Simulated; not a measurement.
Bands of Ti

```
Ti
1.0
    -1.64100    1.64100    1.64100
     1.64100   -1.64100    1.64100
     1.64100    1.64100   -1.64100
Ti
1
Direct
  0.00000 0.00000 0.00000
```

The conventional cell has a = 3.282 Å, b = 3.282 Å, c = 3.282 Å, α = 90.00°, β = 90.00°, γ = 90.00°. Around Ti (atom 1) lie 8 Ti at 2.84 Å.

The structure is an experimental refinement, used without relaxation.

Computed with DFT, r2SCAN, all-electron LAPW, scalar-relativistic.

Numerical set-up: a Γ-centred 14×14×14 k mesh, Fermi–Dirac smearing of 0.05 eV, basis error target 0.25 meV/atom, no spin polarisation.

Points in fractions of the reciprocal vectors of this cell: Γ (0, 0, 0), H (0.5, -0.5, 0.5), N (0, 0, 0.5), P (0.25, 0.25, 0.25). The path joins them by straight lines in the order Γ–H–N–Γ–P–H–P–N; legs that retrace an earlier one aren't tabulated. Energies are in eV from the Fermi level.

Question: List the levels at N between -14 and 2 eV.

Answer: -2.53, -0.32, 0.91.

Question: List the levels at H between -14 and 2 eV.

Answer: -2.20 (×2).

Question: List the levels at Γ between -14 and 2 eV.

Answer: -6.33, 1.12 (×3).

Question: What is the band gap?

Answer: none: bands cross the Fermi level, a metal.

Cost: the run behind this took 8.1 s of wall time on one thread (processor not recorded). The program was a development build.
